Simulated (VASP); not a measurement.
Crystal: CaIr2.

```xyz
6
Lattice="0.0000 3.7712 3.7712 3.7712 0.0000 3.7712 3.7712 3.7712 0.0000" Properties=species:S:1:pos:R:3 pbc="T T T"
Ir    2.8284    2.8284    0.9428
Ir    2.8284    0.9428    2.8284
Ir    0.9428    2.8284    2.8284
Ir    0.9428    0.9428    0.9428
Ca    3.7712    3.7712    3.7712
Ca    5.6567    5.6567    5.6567
```

The cell comes from a database or a generator and needn't be the stable form of this composition.

* Program: VASP 6.6.1
* Task: single point
* Functional: PBE
* Potentials or basis: VASP PAW PBE potentials, release 64 (Ir, Ca_sv)
* Cutoff: 520 eV
* k mesh: 6 × 6 × 6
* Occupations: fermi-dirac, width 0.05 eV
* Spin: no spin polarisation

On this cell: pressure 2.7 GPa; largest force zero by symmetry; band gap on the k mesh none (metal or under the smearing width).

The same run follows on a disturbed copy (atoms moved at random, drawn with an rms of 0.05 Å):

```
Ir Ca
1.0
     0.00000    3.77116    3.77116
     3.77116    0.00000    3.77116
     3.77116    3.77116    0.00000
Ir Ca
4 2
Direct
  0.14208 0.11967 0.62064
  0.11462 0.61765 0.13837
  0.62318 0.13036 0.12785
  0.12108 0.12817 0.12358
  0.48944 0.50845 0.49975
  0.74533 0.75809 0.74457
```

Task: What changes?

Result: The energy (extrapolated to zero smearing) moves by +8.7 meV/atom; pressure 3.1 GPa; largest force 0.710 eV/Å; band gap on the k mesh none (metal or under the smearing width).

Forces on the atoms (eV/Å):
```
Ir   0.497 -0.046 -0.505
Ir   0.037 -0.408  0.426
Ir  -0.423  0.175  0.191
Ir  -0.138 -0.242 -0.119
Ca  -0.070  0.239  0.080
Ca   0.096  0.281 -0.072
```

Stress tensor (GPa, compression positive):
```
 2.98 -0.09 -0.14
-0.09  3.10  0.02
-0.14  0.02  3.11
```

Run times: of two timed runs behind this (PBE single point; inputs of 6 atoms), the shorter took 74 s of wall time and the longer 8.1 min, on one MPI rank of Intel Xeon 6975P-C (Granite Rapids). Launch command: `mpirun -np 1 vasp_std > vasp.out`. The hosts were shared, so the times are rough.
